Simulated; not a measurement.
Predict the output of the script below (unnamed code through its Python package).

The script, `fdcheck_agi.py`:
```python
# -*- coding: utf-8 -*-
"""Forces and pressure of AgI against finite differences of the energy, atoms off their sites."""

import dft
import numpy as np

vectors0 = np.array([
    [0.0, 3.2365, 3.2365],
    [3.2365, 0.0, 3.2365],
    [3.2365, 3.2365, 0.0],
])
sites = [
    ("Ag", (0.01367, 0.98886, 0.00759)),
    ("I", (0.24143, 0.24222, 0.26194)),
]


def build(cell):
    crystal = dft.Crystal(lattice=dft.Lattice.of(cell))
    for symbol, position in sites:
        crystal = crystal.atom(symbol, position)
    return crystal

def solve(crystal):
    return (
        crystal.calculation()
        .occupations("fixed")
        .functional(dft.Functional.PBE)
        .basis(540, xc_grid=2)
        .kpoints(4, 4, 4)
        .scf(tolerance=1e-09)
        .forces()
        .stress()
        .run(threads=1)
    ).report


centre = solve(build(vectors0))
start = build(vectors0)
# move one atom both ways along a Cartesian axis
print(f"force on atom 0 along y: analytic {centre['forces_ev_ang'][0][1]:.4f} eV/A")
for h in (0.004, 0.016):
    shift = np.eye(3)[1] * h @ np.linalg.inv(vectors0)
    plus, minus = (solve(start.move(0, to=np.array(sites[0][1]) + sign * shift))["lagrangian_ev"] for sign in (1, -1))
    print(f"  step {h} A: numerical {-(plus - minus) / (2 * h):.4f} eV/A")
# P = -dF/dV; the difference feels the change of the plane-wave count with the cell
volume = abs(np.linalg.det(vectors0))
larger, smaller = (solve(build(vectors0 * (1 + sign * 0.005) ** (1 / 3)))["lagrangian_ev"] for sign in (1, -1))
numerical = -(larger - smaller) / (0.01 * volume) * 160.21766
print(f"pressure: analytic {np.trace(centre['stress_gpa']) / 3:.3f}, numerical {numerical:.3f} GPa")
```

```console
$ python fdcheck_agi.py
DeckWarning: output.stress: scf.convergence.dr2_threshold = 1e-9 eV is looser than the 2e-10 eV advised for a printed stress (1e-10 eV for each atom of the cell: 2). What an SCF threshold leaves in a stress goes as its square root, and in the free energy as [...]
force on atom 0 along y: analytic -0.1339 eV/A
  step 0.004 A: numerical -0.1339 eV/A
  step 0.016 A: numerical -0.1339 eV/A
pressure: analytic 2.478, numerical 2.480 GPa
```
(Warnings from the package without file and line, shortened.)

Notes:
- Energy and stress may still move on a finer k-point mesh.
- Of the deposited cell: the entry's cell lengths or inner coordinates differ somewhat from later room-temperature determinations.
- Pressure is positive in compression.
- The cell is a database structure, distorted on purpose.
- The central difference errs as the square of the step, so the shorter step is the fairer test; what remains comes from the finite grid and the SCF threshold.
- Run time: 44 s on 1 thread of Arm Neoverse V1, with other jobs on the host, peak memory 0.46 GiB.
